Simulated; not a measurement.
**NbP2: how settings move the results**

An exercise on one series of results from a longer session: the logs are not shown, and one member is left open.

Computed with an electronic-structure code (DFT r2SCAN, scalar-relativistic, plane waves, PAW for the base; runs at other levels say so in their headings and inputs, unless a step's input says otherwise).

### Starting point

It takes space group C2/m (No. 12, monoclinic). Conventional cell: a = 8.888 Å, b = 3.304 Å, c = 7.578 Å, α = 90.00°, β = 119.07°, γ = 90.00°. Nb (site symmetry m) has 8 P at 2.59 to 2.64 Å in its first shell of neighbours. P (site symmetry m) is surrounded by 5 Nb at 2.61 to 2.64 Å. Around P (site symmetry m) lie 1 P at 2.19 Å and 3 Nb at 2.59 Å.

Structure file:

```xyz
6
Lattice="4.4440 -1.6519 0.0000 4.4440 1.6519 0.0000 -3.6822 0.0000 6.6229" Properties=species:S:1:pos:R:3 pbc="T T T"
Nb    4.5258    0.0000    5.2906
Nb    0.6800    0.0000    1.3323
P     1.9891    0.0000    5.9707
P     3.2166    0.0000    0.6522
P    -0.7591    0.0000    3.4862
P     5.9648    0.0000    3.1367
```

Source of the structure: the Materials Project (structure only). It is taken as it stands there.

The first run:

Input file input.yaml:

```yaml
crystal:
  lattice:
    - [4.4440017392, -1.6518649596, 0.0]
    - [4.4440017392, 1.6518649596, 0.0]
    - [-3.6822424675, 0.0, 6.6228937678]
  atoms:
    - { symbol: Nb, position: [0.84014981, 0.84014981, 0.79883344] }
    - { symbol: Nb, position: [0.15985019, 0.15985019, 0.20116656] }
    - { symbol: P, position: [0.59729157, 0.59729157, 0.90151873] }
    - { symbol: P, position: [0.40270843, 0.40270843, 0.09848127] }
    - { symbol: P, position: [0.13267672, 0.13267672, 0.52639047] }
    - { symbol: P, position: [0.86732328, 0.86732328, 0.47360953] }
basis:
  ecutwfc: 500
kpoints:
  mp_grid: { grid: [6, 6, 4] }
hamiltonian:
  xc: r2scan
scf:
  occupations: { method: gaussian, width: 0.1 }
output:
  forces: true
  stress: true
  eigenvalues: true
```

Run with:

```bash
$ dft run input.yaml --threads 1 --pin off --max-ram 2560MiB --backend cpu --events-out ev --progress --plain --runs-dir out
```

Among the steps run: Probe: one point at the start; Base run on a denser mesh; Relaxation, functional: LDA; Relaxation, functional: PBEsol; Relaxing with functional PBE; Relaxation, functional: r2SCAN.

One table of the session follows, with a row left open; its other results are not shown here.

It belongs to the step «What the functional of a full relaxation changes». 

| functional | a (Å) | b (Å) | c (Å) | volume (Å³/atom) |
| --- | --- | --- | --- | --- |
| LDA | 8.778 | 3.226 | 7.455 | 15.39 |
| PBEsol | 8.818 | 3.240 | 7.495 | 15.62 |
| PBE | ? | ? | ? | ? |
| r2SCAN | 8.872 | 3.294 | 7.558 | 16.09 |

Estimate the missing values for PBE.

**Answer.** a (Å): 8.891; b (Å): 3.283; c (Å): 7.567; volume (Å³/atom): 16.10. In the column «a (Å)» it is the highest.

Wall times with 6 atoms in the input, where recorded: r2SCAN single point (2 runs), 16 to 85 s each; PBE cell relaxation, 8.6 min; LDA cell relaxation, 9.7 min; PBEsol cell relaxation, 11 min; r2SCAN cell relaxation, 12 min. They ran on one thread of Intel Xeon at 2.5 GHz (Skylake/Cascade Lake) or virtual AMD Turin (Zen 5). Each time covers all that its run computed. The hosts were shared, so the times are rough. The program was a development build.
